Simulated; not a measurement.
# HgSe (Fm-3m): a series of runs

One crystal, HgSe, is run at these levels: LDA; tasks: single point, equation of state.

All numbers are computed with an electronic-structure code; they aren't measurements. Logs are shortened: lines on timing, memory, paths and dates and some standing lists are left out, and cuts for length are marked.

## 1. The crystal as given

It takes space group Fm-3m (No. 225, cubic). Conventional cell: a = 5.809 Å, b = 5.809 Å, c = 5.809 Å, α = 90.00°, β = 90.00°, γ = 90.00°. Hg (site symmetry m-3m) is surrounded by 6 Se at 2.90 Å. Around Se (site symmetry m-3m) lie 6 Hg at 2.90 Å.

Measurements of this composition are mostly on another form, of space group No. 216.

## 2. Single point, LDA, 23.04 Å³/atom (volume scaled by 0.94)

The input, input.yaml:

```yaml
crystal:
  lattice:
    - [0.0, 2.8453175664, 2.8453175664]
    - [2.8453175664, 0.0, 2.8453175664]
    - [2.8453175664, 2.8453175664, 0.0]
  atoms:
    - { symbol: Hg, position: [0.0, 0.0, 0.0] }
    - { symbol: Se, position: [0.5, 0.5, 0.5] }
hamiltonian:
  xc: lda
  pseudopotentials: { kind: paw }
kpoints:
  mp_grid: { grid: [8, 8, 8] }
scf:
  occupations: { method: fermi_dirac, width: 0.05 }
output:
  forces: true
  stress: true
  eigenvalues: true
  write_density: true
  write_potential: true
  elf: true
  volumetric_format: npy
```

Potentials or basis: built-in PAW.

Launch:

```
$ dft run input.yaml --threads 2 --pin off --max-ram 5632MiB --backend cpu --events-out ev --progress --plain --runs-dir out
```

The log of the run:

```text
Warning: RAYON_NUM_THREADS=2 ignored (pool sized by the plan → 2); use --threads N
Engine: dft, x86_64-unknown-linux-gnu
Pseudopotentials: kind: paw
Pseudopotential: Hg, paw, valence charge 20, recommended cutoff 420 eV (normal), Hg.paw
Pseudopotential: Se, paw, valence charge 16, recommended cutoff 420 eV (normal), Se.paw
Functional definition: SPW92
  exchange = slater_x
  correlation = pw_c
Crystal: 2 atoms, lattice volume = 46.070 Å³
Basis set: ecut = 420 eV, 893 PW (Γ)
Bands: 22, of which v1, the nominal top of the filled ones, is band 18 counted from 1 (17 counted from 0)
Symmetry: 48 space group operations
Space group: Fm-3m (ITA 225), of the structure as read, at distance tolerance 3.6e-5 Å
k-points: 29 of 512
Non-local potential: Hg, projectors of the file, l = 0: 3, l = 1: 2, l = 2: 2, l = 3: 1
Non-local potential: Se, projectors of the file, l = 0: 2, l = 1: 2, l = 2: 3, l = 3: 1
PAW form: soft (Blöchl's): semilocal exchange-correlation on the pseudo side does not see the compensation charge
PAW frozen core: Hg, regenerated for the run's functional, and the local potential with it (the file was generated under x = pbe(κ = 0.804, μ = 0.2195149727645171), c = pbe(β = 0.06672455060314922))
PAW frozen core: Se, regenerated for the run's functional, and the local potential with it (the file was generated under x = pbe(κ = 0.804, μ = 0.2195149727645171), c = pbe(β = 0.06672455060314922))
PAW one-centre angular grid: Hg, 590 points (default); XC on 64 Gauss nodes
PAW one-centre angular grid: Se, 590 points (default); XC on 64 Gauss nodes
Initial density: superposition of atomic densities (neutral atoms: chi_scale 0, normalization atom), corrected by the library's trained network
Initial wavefunctions: pseudopotential atomic-orbital guess
Functional: x = slater, c = lda
SCF iter   1: F=—  HF=-18905.919768 eV  |F-HF|=—  |Δ(HF+E_count)|=         —  Δρ=5.35e-3  dr2=7.50e-3  ethr=1.77e-3  ⟨swp⟩=5.8  Hψ=2715  notcnv=0
preconditioner: auto → LDOS  [metal: Δε(μ)=0.078 eV  Ē_g=11.251 eV  σ=0.050 eV  W_gap=0.36  n_scr=14 (ndim 8)  ℏωp=23.2 eV  f_vac=0.027  D(μ)=1.33/eV (n_scr^D=14)  β→1.0]
SCF iter   2: F=—  HF=-18905.918916 eV  |F-HF|=—  |Δ(HF+E_count)|=   8.52e-4  Δρ=2.16e-3  dr2=1.63e-3  ethr=2.08e-5  ⟨swp⟩=2.2  Hψ=1449  notcnv=0
SCF iter   3: F=—  HF=-18905.918128 eV  |F-HF|=—  |Δ(HF+E_count)|=   7.88e-4  Δρ=4.54e-4  dr2=1.50e-4  ethr=4.52e-6  ⟨swp⟩=2.0  Hψ=1145  notcnv=0
SCF iter   4: F=—  HF=-18905.918046 eV  |F-HF|=—  |Δ(HF+E_count)|=   8.15e-5  Δρ=1.45e-4  dr2=1.25e-5  ethr=4.18e-7  ⟨swp⟩=2.0  Hψ=1040  notcnv=0
SCF iter   5: F=—  HF=-18905.918041 eV  |F-HF|=—  |Δ(HF+E_count)|=   5.25e-6  Δρ=5.75e-5  dr2=1.92e-6  ethr=3.49e-8  ⟨swp⟩=2.1  Hψ=1070  notcnv=0
SCF iter   6: F=-18905.918040 eV  HF=-18905.918040 eV  |F-HF|=9.17e-9  |Δ(HF+E_count)|=   1.05e-6  Δρ=4.98e-6  dr2=9.13e-9  ethr=2.78e-10  ⟨swp⟩=5.9  Hψ=4028  notcnv=0
SCF 1 converged in 6 iterations: F = -18905.918040 eV  dr2 = 9.13e-9
SCF converged after 6 iterations
Free energy (F): -18905.918040 eV
Harris-Foulkes:  -18905.918040 eV  (|F-HF|=9.17e-9)
Internal energy: -18905.907793 eV  (E = F + TS)
E sigma→0 (E₀):  -18905.912916 eV
Entropy (-TS):   -0.010247 eV (-5.124 meV/atom)
Fermi energy:    11.617414 eV
--- Per-component energies (eV) ---
  E_band       = -775.337873
  E_kinetic    = 722.026472
  E_local      = -4866.519159  (includes V_loc(G=0)·N_el)
  E_nonlocal   = -507.429987
  E_hartree    = 2235.425897
  E_xc         = -322.084464
  E_vxc        = -359.882137  (∫ρ·V_xc dr)
  E_paw        = -11482.409273  (= ΣΔE_a)
  E_vpaw       = -234.379859  (= ΣTr[D̂ρ^β])
  E_aug_tail   = 0.000267  (compensation charges beyond the density's cutoff)
  E_ewald      = -4687.711001
  E_core_change = 2.793455  (= ΣΔE_core)
  E_smearing   = -0.010247  (= −TS)
  E_closure    = -0.000000  (closes the sum)
  Σ components = -18905.918040   (vs F -18905.918040, Δ=0.00e0)
--- Forces (eV/Å), atoms counted from 1 ---
  atom   1  Hg    -0.00000000     0.00000000     0.00000000
  atom   2  Se    -0.00000000     0.00000000     0.00000000
  max |Σ_I F_I| component: 6.84e-30 eV/Å
--- Stress (GPa, compression-positive) ---
       -2.977852      -0.000000       0.000000
        0.000000      -2.977852       0.000000
        0.000000      -0.000000      -2.977852
  P = ⅓ Tr σ = -2.9779 GPa (-29.779 kbar)
--- Band table (eV; the first three rows and the last of 29) ---
  k-point 0: bands = ["-103.0996", "-51.4028", "-51.4028", "-51.4028", "-36.1310", "-36.1310", "-36.1292", "-36.1292", "-36.1292", "-2.2053", "5.0061", "5.0061", "5.0299", "5.0299", "5.0299", "10.1061", "10.4144", "10.4144", "10.4144", "20.7731", "20.7731", "20.7731"]
  k-point 1: bands = ["-103.0996", "-51.4029", "-51.4028", "-51.4028", "-36.1310", "-36.1310", "-36.1292", "-36.1292", "-36.1292", "-2.0759", "4.9198", "4.9198", "4.9934", "5.0681", "5.0681", "8.5220", "10.5958", "10.5958", "12.0407", "18.8328", "19.7929", "19.7929"]
  k-point 2: bands = ["-103.0996", "-51.4034", "-51.4029", "-51.4029", "-36.1309", "-36.1309", "-36.1292", "-36.1291", "-36.1291", "-1.7288", "4.7218", "4.7218", "4.8166", "5.1688", "5.1688", "7.1367", "11.0449", "11.0449", "13.5048", "17.0859", "18.2110", "18.2110"]
  k-point 28: bands = ["-103.0996", "-51.4036", "-51.4036", "-51.4033", "-36.1310", "-36.1308", "-36.1291", "-36.1291", "-36.1289", "-1.1281", "4.6461", "4.9692", "4.9692", "5.4220", "5.7682", "7.4366", "8.0566", "8.0566", "13.6388", "17.1351", "18.8217", "18.8217"]
```

Run time: 0.72 s. Hardware: 2 threads of Intel Xeon 6975P-C (Granite Rapids), shared host; peak memory 0.37 GiB.

Results:

```yaml
Free_energy: -18905.9180 eV
Pressure: -3.0 GPa
Band_gap_on_the_k_mesh: none (metal or under the smearing width)
```

Caveat: the PAW data sets come from PBE, with cores solved anew for the run's functional, which leaves a small shift of forces and pressure.

## 3. Single point, LDA, 23.53 Å³/atom (volume scaled by 0.96)

The input, input.yaml:

```yaml
crystal:
  lattice:
    - [0.0, 2.8653556743, 2.8653556743]
    - [2.8653556743, 0.0, 2.8653556743]
    - [2.8653556743, 2.8653556743, 0.0]
  atoms:
    - { symbol: Hg, position: [0.0, 0.0, 0.0] }
    - { symbol: Se, position: [0.5, 0.5, 0.5] }
hamiltonian:
  xc: lda
  pseudopotentials: { kind: paw }
kpoints:
  mp_grid: { grid: [8, 8, 8] }
scf:
  occupations: { method: fermi_dirac, width: 0.05 }
output:
  forces: true
  stress: true
  eigenvalues: true
```

Potentials or basis: built-in PAW.

Launch:

```
$ dft run input.yaml --threads 2 --pin off --max-ram 5632MiB --backend cpu --events-out ev --progress --plain --runs-dir out
```

It took 0.59 s on 2 threads of Intel Xeon 6975P-C (Granite Rapids), shared host; peak memory 0.35 GiB.

Results (log left out):

* Free energy: -18905.8958 eV
* Pressure: -4.3 GPa
* Band gap on the k mesh: none (metal or under the smearing width)

Caveat: the PAW data sets come from PBE, with cores solved anew for the run's functional, which leaves a small shift of forces and pressure.

## 4. Single point, LDA, 24.02 Å³/atom (volume scaled by 0.98)

Edit input.yaml of step 3 so:

```diff
@@ -2,5 +2,5 @@
   lattice:
-    - [0.0, 2.8653556743, 2.8653556743]
-    - [2.8653556743, 0.0, 2.8653556743]
-    - [2.8653556743, 2.8653556743, 0.0]
+    - [0.0, 2.8851173723, 2.8851173723]
+    - [2.8851173723, 0.0, 2.8851173723]
+    - [2.8851173723, 2.8851173723, 0.0]
   atoms:
@@ -19 +19,5 @@
   eigenvalues: true
+  write_density: true
+  write_potential: true
+  elf: true
+  volumetric_format: npy
```

Launch:

```
$ dft run input.yaml --threads 2 --pin off --max-ram 5632MiB --backend cpu --events-out ev --progress --plain --runs-dir out
```

It took 0.74 s on 2 threads of Intel Xeon 6975P-C (Granite Rapids), shared host; peak memory 0.38 GiB.

Results (log left out):

```yaml
Free_energy: -18905.8663 eV
Pressure: -5.4 GPa
Band_gap_on_the_k_mesh: none (metal or under the smearing width)
```

Caveat: the PAW data sets come from PBE, with cores solved anew for the run's functional, which leaves a small shift of forces and pressure.

## 5. Single point, LDA, 24.51 Å³/atom

Edit input.yaml of step 4 so:

```diff
@@ -2,5 +2,5 @@
   lattice:
-    - [0.0, 2.8851173723, 2.8851173723]
-    - [2.8851173723, 0.0, 2.8851173723]
-    - [2.8851173723, 2.8851173723, 0.0]
+    - [0.0, 2.904612, 2.904612]
+    - [2.904612, 0.0, 2.904612]
+    - [2.904612, 2.904612, 0.0]
   atoms:
```

Launch:

```
$ dft run input.yaml --threads 2 --pin off --max-ram 5632MiB --backend cpu --events-out ev --progress --plain --runs-dir out
```

It took 0.77 s on 2 threads of Intel Xeon 6975P-C (Granite Rapids), shared host; peak memory 0.37 GiB.

Results (log left out):

```
Free energy            : -18905.8305 eV
Pressure               : -6.3 GPa
Band gap on the k mesh : none (metal or under the smearing width)
```

Caveat: the PAW data sets come from PBE, with cores solved anew for the run's functional, which leaves a small shift of forces and pressure.

## 6. Single point, LDA, 25.00 Å³/atom (volume scaled by 1.02)

The input, input.yaml:

```yaml
crystal:
  lattice:
    - [0.0, 2.9238484017, 2.9238484017]
    - [2.9238484017, 0.0, 2.9238484017]
    - [2.9238484017, 2.9238484017, 0.0]
  atoms:
    - { symbol: Hg, position: [0.0, 0.0, 0.0] }
    - { symbol: Se, position: [0.5, 0.5, 0.5] }
hamiltonian:
  xc: lda
  pseudopotentials: { kind: paw }
kpoints:
  mp_grid: { grid: [8, 8, 8] }
scf:
  occupations: { method: fermi_dirac, width: 0.05 }
output:
  forces: true
  stress: true
  eigenvalues: true
```

Potentials or basis: built-in PAW.

Launch:

```
$ dft run input.yaml --threads 2 --pin off --max-ram 5632MiB --backend cpu --events-out ev --progress --plain --runs-dir out
```

Wall time 0.6 s (2 threads of Intel Xeon 6975P-C (Granite Rapids), shared host); peak memory 0.37 GiB.

It converged, with:

```yaml
Free_energy: -18905.7892 eV
Pressure: -7.2 GPa
Band_gap_on_the_k_mesh: none (metal or under the smearing width)
```

Caveat: the PAW data sets come from PBE, with cores solved anew for the run's functional, which leaves a small shift of forces and pressure.

## 7. Single point, LDA, 25.49 Å³/atom (volume scaled by 1.04)

Edit input.yaml of step 6 so:

```diff
@@ -2,5 +2,5 @@
   lattice:
-    - [0.0, 2.9238484017, 2.9238484017]
-    - [2.9238484017, 0.0, 2.9238484017]
-    - [2.9238484017, 2.9238484017, 0.0]
+    - [0.0, 2.9428349622, 2.9428349622]
+    - [2.9428349622, 0.0, 2.9428349622]
+    - [2.9428349622, 2.9428349622, 0.0]
   atoms:
```

Launch:

```
$ dft run input.yaml --threads 2 --pin off --max-ram 5632MiB --backend cpu --events-out ev --progress --plain --runs-dir out
```

Wall time 0.6 s (2 threads of Intel Xeon 6975P-C (Granite Rapids), shared host); peak memory 0.36 GiB.

The run converged. Its results:

```
Free energy            : -18905.7432 eV
Pressure               : -7.9 GPa
Band gap on the k mesh : none (metal or under the smearing width)
```

Caveat: the PAW data sets come from PBE, with cores solved anew for the run's functional, which leaves a small shift of forces and pressure.

## 8. Single point, LDA, 25.98 Å³/atom (volume scaled by 1.06)

Edit input.yaml of step 7 so:

```diff
@@ -2,5 +2,5 @@
   lattice:
-    - [0.0, 2.9428349622, 2.9428349622]
-    - [2.9428349622, 0.0, 2.9428349622]
-    - [2.9428349622, 2.9428349622, 0.0]
+    - [0.0, 2.9615796394, 2.9615796394]
+    - [2.9615796394, 0.0, 2.9615796394]
+    - [2.9615796394, 2.9615796394, 0.0]
   atoms:
```

Launch:

```
$ dft run input.yaml --threads 2 --pin off --max-ram 5632MiB --backend cpu --events-out ev --progress --plain --runs-dir out
```

Run time: 0.66 s. Hardware: 2 threads of Intel Xeon 6975P-C (Granite Rapids), shared host; peak memory 0.37 GiB.

It converged, with:

```
Free energy            : -18905.6931 eV
Pressure               : -8.5 GPa
Band gap on the k mesh : none (metal or under the smearing width)
```

Caveat: the PAW data sets come from PBE, with cores solved anew for the run's functional, which leaves a small shift of forces and pressure.

## 9. Equation of state, LDA

Potentials or basis: built-in PAW.

This step only gathers the single runs of the series.

What came out:

- Equilibrium volume: 22.10 Å³/atom (rough: see the caveat)
- Bulk modulus: 80 GPa (rough)

Energy against volume, from the lowest point:
```csv
volume (Å³/atom),energy (meV/atom)
23.035,0.00
23.525,11.10
24.015,25.85
24.506,43.76
24.996,64.41
25.486,87.42
25.976,112.48
```

Caveat: the minimum lies near or beyond the end of the volumes run. The run has no spin-orbit coupling, so splittings on Hg are missing.
